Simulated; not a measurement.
## NaAsF6: consecutive steps of a trajectory

The calculation used an electronic-structure code, DFT PBE, scalar-relativistic, plane waves, PAW. Settings: plane waves to 420 eV, k-mesh 2×2×2 (shifted by 0.5, 0.5, 0.5 steps), Fermi–Dirac smearing 0.02 eV. The mesh is coarse. No spin polarisation.

16 atoms, starting at 1.00 times the perfect crystal's volume (space group R-3, the cell as given, not relaxed at this level); Langevin thermostat at 200 K (friction 0.005 fs⁻¹), fixed cell; 50 steps of 2 fs. The run is short and not equilibrated.

Positions in Å, velocities in 0.01 Å/fs, forces in eV/Å; dE is the potential energy from the first frame shown.

```xyz
16
Lattice="5.0966 0.0000 0.0000 0.0000 2.9425 -4.7073 0.0000 5.8851 4.7073" Properties=species:S:1:pos:R:3:v100:R:3:forces:R:3 pbc="T T T" time_fs=68.00 dE_eV=0.0000 T_K=119
Na    0.0419    3.0065    2.4212    0.2075    0.0068    0.0223    0.0528    0.1487   -0.0928
Na    2.5359    1.3354   -2.2858   -0.0105    0.0405   -0.0129   -0.0903    0.1811   -0.1287
As   -0.0961    0.0091    0.0752   -0.0582    0.0535    0.0729    0.6859    0.0751    0.3419
As    2.5988    4.4237   -0.0286    0.0406    0.0109   -0.1088    1.4688    0.1367    0.4139
F     0.7116    4.1263   -3.5762    0.0909    0.1348    0.1607    0.2551   -0.1917   -0.5441
F     3.3137    5.7355    0.8937    0.4384    0.4385   -0.1422   -0.1797    0.0193    0.5463
F     1.1251    4.4107    0.9106   -0.0566   -0.1572   -0.1734   -0.0616    0.3385    0.4346
F     3.6636    3.0254   -3.4824   -0.1328   -0.1653    0.5431   -0.1466   -0.3773   -0.3421
F     3.3243    3.2296    1.0704   -0.3628   -0.1627    0.3492   -0.0830    0.4017   -0.2482
F     0.6450    7.5133    0.9754    0.2382   -0.0477    0.0637   -0.0178    0.0461    0.0713
F     4.1845    4.7520    3.7430   -0.1580    0.1942   -0.1117   -0.3213   -0.2996   -0.0531
F     1.9485    3.1627   -0.9641   -0.1383   -0.1237    0.0408   -0.4532   -1.3231   -0.9354
F     4.0556    4.4958   -1.0554    0.6961    0.1660   -0.3240    0.0007   -0.6688    0.4534
F     1.2801    5.8011    3.6186    0.0498   -0.4943    0.0859   -0.2969    0.2761    0.5977
F     1.9634    5.5721   -1.1431    0.2612    0.1764    0.0223   -0.8661    0.9138   -0.4079
F     4.2971    1.3002   -0.8670   -0.1199   -0.0015    0.2366    0.0533    0.3234   -0.1066
16
Lattice="5.0966 0.0000 0.0000 0.0000 2.9425 -4.7073 0.0000 5.8851 4.7073" Properties=species:S:1:pos:R:3:v100:R:3:forces:R:3 pbc="T T T" time_fs=70.00 dE_eV=0.0133 T_K=99
Na    0.0464    3.0066    2.4214    0.2378   -0.0006   -0.0080    0.0498    0.1723   -0.1040
Na    2.5357    1.3359   -2.2858   -0.0089    0.0097    0.0123   -0.0973    0.1633   -0.1223
As   -0.0970    0.0100    0.0769   -0.0305    0.0420    0.1042    0.6828   -0.0226    0.4520
As    2.6001    4.4242   -0.0305    0.0962    0.0379   -0.0806    1.6165    0.1350    0.4139
F     0.7136    4.1295   -3.5729    0.1110    0.1864    0.1673    0.2080   -0.2547   -0.5993
F     3.3212    5.7437    0.8915    0.3080    0.3714   -0.0732   -0.2526   -0.1467    0.4604
F     1.1250    4.4081    0.9082    0.0547   -0.1060   -0.0699   -0.0327    0.3766    0.4190
F     3.6613    3.0222   -3.4723   -0.0944   -0.1572    0.4591   -0.0307   -0.3673   -0.4458
F     3.3174    3.2266    1.0771   -0.3325   -0.1338    0.3251   -0.0711    0.4819   -0.3319
F     0.6496    7.5123    0.9769    0.2141   -0.0419    0.0772   -0.0754    0.0971    0.0454
F     4.1818    4.7551    3.7403   -0.1163    0.1199   -0.1578   -0.3029   -0.2755    0.0021
F     1.9455    3.1587   -0.9646   -0.1578   -0.2696   -0.0790   -0.3636   -1.1935   -0.8842
F     4.0695    4.4978   -1.0614    0.6797    0.0382   -0.2662   -0.2402   -0.7098    0.6073
F     1.2803    5.7918    3.6204   -0.0287   -0.4357    0.0870   -0.3115    0.3312    0.5986
F     1.9674    5.5762   -1.1425    0.1456    0.2339    0.0367   -0.8332    0.8586   -0.3999
F     4.2950    1.2998   -0.8623   -0.0825   -0.0395    0.2315    0.0538    0.3540   -0.1113
16
Lattice="5.0966 0.0000 0.0000 0.0000 2.9425 -4.7073 0.0000 5.8851 4.7073" Properties=species:S:1:pos:R:3:v100:R:3:forces:R:3 pbc="T T T" time_fs=72.00 dE_eV=0.0191 T_K=88
Na    0.0513    3.0071    2.4218    0.2564    0.0520    0.0474    0.0413    0.1910   -0.1159
Na    2.5356    1.3362   -2.2862   -0.0025    0.0174   -0.0544   -0.1045    0.1476   -0.1125
As   -0.0975    0.0106    0.0788   -0.0256    0.0186    0.0847    0.6608   -0.1055    0.5307
As    2.6019    4.4254   -0.0321    0.0876    0.0731   -0.0724    1.6606    0.0415    0.3405
F     0.7157    4.1323   -3.5706    0.0909    0.0851    0.0551    0.1659   -0.3047   -0.6386
F     3.3262    5.7506    0.8906    0.1977    0.3102   -0.0232   -0.2957   -0.2752    0.3848
F     1.1259    4.4064    0.9076    0.0312   -0.0547    0.0040   -0.0024    0.4035    0.3845
F     3.6589    3.0185   -3.4640   -0.1341   -0.2044    0.3678    0.0692   -0.3555   -0.5302
F     3.3106    3.2242    1.0834   -0.3436   -0.1007    0.3016   -0.0554    0.5478   -0.4054
F     0.6540    7.5116    0.9780    0.2215   -0.0332    0.0324   -0.1247    0.1350    0.0285
F     4.1795    4.7574    3.7377   -0.1065    0.1070   -0.1022   -0.2869   -0.2552    0.0556
F     1.9421    3.1518   -0.9669   -0.1786   -0.4032   -0.1465   -0.2452   -0.9689   -0.7650
F     4.0830    4.4973   -1.0662    0.6572   -0.0921   -0.2087   -0.4618   -0.7251    0.7371
F     1.2789    5.7840    3.6222   -0.1175   -0.3469    0.0919   -0.3015    0.3770    0.5862
F     1.9695    5.5820   -1.1416    0.0671    0.3327    0.0557   -0.7713    0.7654   -0.3682
F     4.2930    1.2987   -0.8585   -0.1247   -0.0695    0.1530    0.0521    0.3816   -0.1117
16
Lattice="5.0966 0.0000 0.0000 0.0000 2.9425 -4.7073 0.0000 5.8851 4.7073" Properties=species:S:1:pos:R:3:v100:R:3:forces:R:3 pbc="T T T" time_fs=74.00 dE_eV=0.0176 T_K=90
Na    0.0564    3.0080    2.4229    0.2554    0.0436    0.0609    0.0288    0.2040   -0.1300
Na    2.5354    1.3370   -2.2877   -0.0115    0.0598   -0.0908   -0.1128    0.1301   -0.0987
As   -0.0979    0.0109    0.0805   -0.0106    0.0024    0.0881    0.6273   -0.1692    0.5960
As    2.6043    4.4267   -0.0335    0.1459    0.0548   -0.0747    1.5885   -0.0853    0.2216
F     0.7181    4.1343   -3.5704    0.1519    0.1100   -0.0352    0.1254   -0.3390   -0.6548
F     3.3291    5.7560    0.8900    0.0923    0.2302   -0.0452   -0.3131   -0.3697    0.3246
F     1.1263    4.4061    0.9083    0.0153    0.0240    0.0631    0.0464    0.4199    0.3240
F     3.6560    3.0132   -3.4576   -0.1491   -0.3250    0.2660    0.1633   -0.3334   -0.5983
F     3.3031    3.2229    1.0887   -0.4090   -0.0346    0.2230   -0.0272    0.5885   -0.4572
F     0.6584    7.5102    0.9792    0.2246   -0.0983    0.0930   -0.1740    0.1756    0.0110
F     4.1778    4.7593    3.7362   -0.0642    0.0821   -0.0434   -0.2831   -0.2513    0.0891
F     1.9379    3.1430   -0.9707   -0.2256   -0.4588   -0.2290   -0.1152   -0.6878   -0.6065
F     4.0951    4.4947   -1.0700    0.5424   -0.1693   -0.1633   -0.6509   -0.7226    0.8368
F     1.2760    5.7772    3.6244   -0.1635   -0.3311    0.1268   -0.2701    0.4157    0.5572
F     1.9703    5.5896   -1.1406    0.0146    0.4239    0.0455   -0.6883    0.6354   -0.3138
F     4.2905    1.2981   -0.8552   -0.1236    0.0141    0.1787    0.0551    0.3891   -0.1009
16
Lattice="5.0966 0.0000 0.0000 0.0000 2.9425 -4.7073 0.0000 5.8851 4.7073" Properties=species:S:1:pos:R:3:v100:R:3:forces:R:3 pbc="T T T" time_fs=76.00 dE_eV=0.0106 T_K=104
Na    0.0620    3.0097    2.4239    0.3019    0.1237    0.0461    0.0125    0.2114   -0.1399
Na    2.5350    1.3387   -2.2894   -0.0334    0.1090   -0.0815   -0.1208    0.1071   -0.0821
As   -0.0978    0.0108    0.0828    0.0150   -0.0037    0.1413    0.5720   -0.2279    0.6242
As    2.6075    4.4279   -0.0346    0.1729    0.0637   -0.0390    1.4239   -0.2007    0.0484
F     0.7208    4.1364   -3.5717    0.1076    0.1032   -0.0968    0.0875   -0.3639   -0.6509
F     3.3300    5.7609    0.8886   -0.0054    0.2513   -0.0906   -0.3087   -0.4350    0.2867
F     1.1271    4.4067    0.9092    0.0632    0.0358    0.0308    0.0953    0.4296    0.2565
F     3.6535    3.0053   -3.4528   -0.1041   -0.4658    0.2149    0.2411   -0.2950   -0.6438
F     3.2955    3.2226    1.0930   -0.3476    0.0088    0.2040    0.0120    0.6039   -0.4878
F     0.6626    7.5085    0.9815    0.1924   -0.0696    0.1305   -0.2186    0.2171   -0.0061
F     4.1761    4.7603    3.7357   -0.1063    0.0242   -0.0046   -0.2763   -0.2420    0.1181
F     1.9329    3.1334   -0.9758   -0.2709   -0.4950   -0.2672    0.0206   -0.3824   -0.4283
F     4.1055    4.4907   -1.0721    0.4975   -0.2259   -0.0463   -0.7987   -0.7096    0.9025
F     1.2721    5.7707    3.6279   -0.2255   -0.3123    0.2222   -0.2181    0.4506    0.5110
F     1.9706    5.5990   -1.1404    0.0236    0.5053   -0.0207   -0.5883    0.4672   -0.2318
F     4.2878    1.2986   -0.8518   -0.1426    0.0286    0.1614    0.0646    0.3695   -0.0767
16
Lattice="5.0966 0.0000 0.0000 0.0000 2.9425 -4.7073 0.0000 5.8851 4.7073" Properties=species:S:1:pos:R:3:v100:R:3:forces:R:3 pbc="T T T" time_fs=78.00 dE_eV=0.0026 T_K=112
Na    0.0683    3.0127    2.4242    0.3245    0.1803   -0.0158   -0.0091    0.2093   -0.1422
Na    2.5347    1.3402   -2.2915    0.0006    0.0465   -0.1214   -0.1285    0.0826   -0.0620
As   -0.0974    0.0105    0.0858    0.0220   -0.0337    0.1615    0.4924   -0.2869    0.6055
As    2.6113    4.4291   -0.0351    0.2103    0.0640   -0.0143    1.2133   -0.3145   -0.1685
F     0.7230    4.1383   -3.5743    0.1188    0.0883   -0.1602    0.0583   -0.3742   -0.6258
F     3.3295    5.7645    0.8870   -0.0444    0.1153   -0.0740   -0.2882   -0.4652    0.2710
F     1.1281    4.4075    0.9096    0.0391    0.0415    0.0017    0.1334    0.4390    0.1947
F     3.6513    2.9954   -3.4490   -0.1060   -0.5212    0.1671    0.3024   -0.2466   -0.6710
F     3.2882    3.2239    1.0967   -0.3825    0.1218    0.1692    0.0595    0.5926   -0.4957
F     0.6663    7.5070    0.9844    0.1705   -0.0804    0.1598   -0.2537    0.2453   -0.0156
F     4.1739    4.7605    3.7355   -0.1107   -0.0090   -0.0121   -0.2573   -0.2203    0.1524
F     1.9279    3.1230   -0.9813   -0.2214   -0.5282   -0.2748    0.1541   -0.0788   -0.2482
F     4.1154    4.4854   -1.0717    0.4792   -0.3080    0.0870   -0.9134   -0.6836    0.9365
F     1.2681    5.7643    3.6328   -0.1694   -0.3219    0.2676   -0.1582    0.4806    0.4530
F     1.9711    5.6087   -1.1412    0.0290    0.4584   -0.0536   -0.4816    0.2858   -0.1371
F     4.2852    1.2992   -0.8481   -0.1163    0.0304    0.2027    0.0766    0.3350   -0.0474
16
Lattice="5.0966 0.0000 0.0000 0.0000 2.9425 -4.7073 0.0000 5.8851 4.7073" Properties=species:S:1:pos:R:3:v100:R:3:forces:R:3 pbc="T T T" time_fs=80.00 dE_eV=-0.0082 T_K=110
Na    0.0749    3.0171    2.4240    0.3327    0.2531   -0.0116   -0.0350    0.1965   -0.1394
Na    2.5353    1.3415   -2.2942    0.0673    0.0839   -0.1548   -0.1381    0.0573   -0.0384
As   -0.0972    0.0098    0.0893   -0.0002   -0.0361    0.1808    0.4102   -0.3363    0.5419
As    2.6156    4.4303   -0.0357    0.2106    0.0536   -0.0402    0.9655   -0.4139   -0.3559
F     0.7254    4.1393   -3.5785    0.1190    0.0088   -0.2533    0.0380   -0.3628   -0.5744
F     3.3284    5.7666    0.8857   -0.0640    0.0876   -0.0542   -0.2597   -0.4663    0.2697
F     1.1284    4.4089    0.9098   -0.0018    0.0982    0.0097    0.1781    0.4451    0.1292
F     3.6498    2.9846   -3.4461   -0.0464   -0.5557    0.1158    0.3421   -0.1915   -0.6806
F     3.2807    3.2264    1.0992   -0.3633    0.1280    0.0763    0.1161    0.5527   -0.4730
F     0.6689    7.5062    0.9875    0.0884   -0.0029    0.1478   -0.2760    0.2527   -0.0154
F     4.1718    4.7599    3.7352   -0.1012   -0.0457   -0.0201   -0.2339   -0.1906    0.1879
F     1.9239    3.1125   -0.9864   -0.1769   -0.5043   -0.2288    0.2664    0.1921   -0.0917
F     4.1237    4.4787   -1.0678    0.3469   -0.3575    0.3055   -0.9809   -0.6439    0.9249
F     1.2643    5.7594    3.6387   -0.2092   -0.1753    0.3179   -0.0958    0.5002    0.3872
F     1.9713    5.6178   -1.1419   -0.0060    0.4477   -0.0068   -0.3809    0.1198   -0.0547
F     4.2833    1.3005   -0.8443   -0.0704    0.0934    0.1830    0.0839    0.2891   -0.0174
```

Problem. What is the next frame? The thermostat's random kicks make it one of many possible.

Solution.
```xyz
16
Lattice="5.0966 0.0000 0.0000 0.0000 2.9425 -4.7073 0.0000 5.8851 4.7073" Properties=species:S:1:pos:R:3:v100:R:3:forces:R:3 pbc="T T T" time_fs=82.00 dE_eV=-0.0206 T_K=120
Na    0.0818    3.0218    2.4230    0.3621    0.2201   -0.0824   -0.0654    0.1794   -0.1343
Na    2.5361    1.3435   -2.2973    0.0069    0.1066   -0.1491   -0.1479    0.0278   -0.0141
As   -0.0970    0.0091    0.0930    0.0160   -0.0366    0.1950    0.3092   -0.3841    0.4318
As    2.6201    4.4315   -0.0365    0.2340    0.0659   -0.0472    0.6851   -0.5024   -0.4947
F     0.7278    4.1394   -3.5839    0.1152    0.0020   -0.2824    0.0268   -0.3297   -0.4987
F     3.3259    5.7675    0.8845   -0.1812    0.0116   -0.0640   -0.2211   -0.4443    0.2810
F     1.1282    4.4111    0.9096   -0.0215    0.1214   -0.0237    0.2289    0.4445    0.0607
F     3.6485    2.9729   -3.4440   -0.0808   -0.6163    0.0965    0.3695   -0.1286   -0.6794
F     3.2734    3.2291    1.1012   -0.3655    0.1332    0.1281    0.1709    0.5075   -0.4400
F     0.6709    7.5060    0.9901    0.1135   -0.0138    0.1158   -0.2879    0.2430   -0.0038
F     4.1694    4.7583    3.7350   -0.1387   -0.1082    0.0085   -0.2014   -0.1461    0.2269
F     1.9215    3.1020   -0.9908   -0.0583   -0.5390   -0.2046    0.3530    0.4294    0.0394
F     4.1295    4.4713   -1.0612    0.2388   -0.3818    0.3478   -1.0011   -0.5941    0.8740
F     1.2605    5.7560    3.6454   -0.1729   -0.1628    0.3507   -0.0302    0.5112    0.3115
F     1.9700    5.6267   -1.1424   -0.1173    0.4299   -0.0376   -0.2799   -0.0388    0.0205
F     4.2819    1.3027   -0.8407   -0.0775    0.1238    0.1805    0.0913    0.2253    0.0195
```

Cost: 1 run of about 3.5 core-minutes (earlier runs that led there not counted), on Intel Xeon 6975P-C (Granite Rapids) (shared hosts).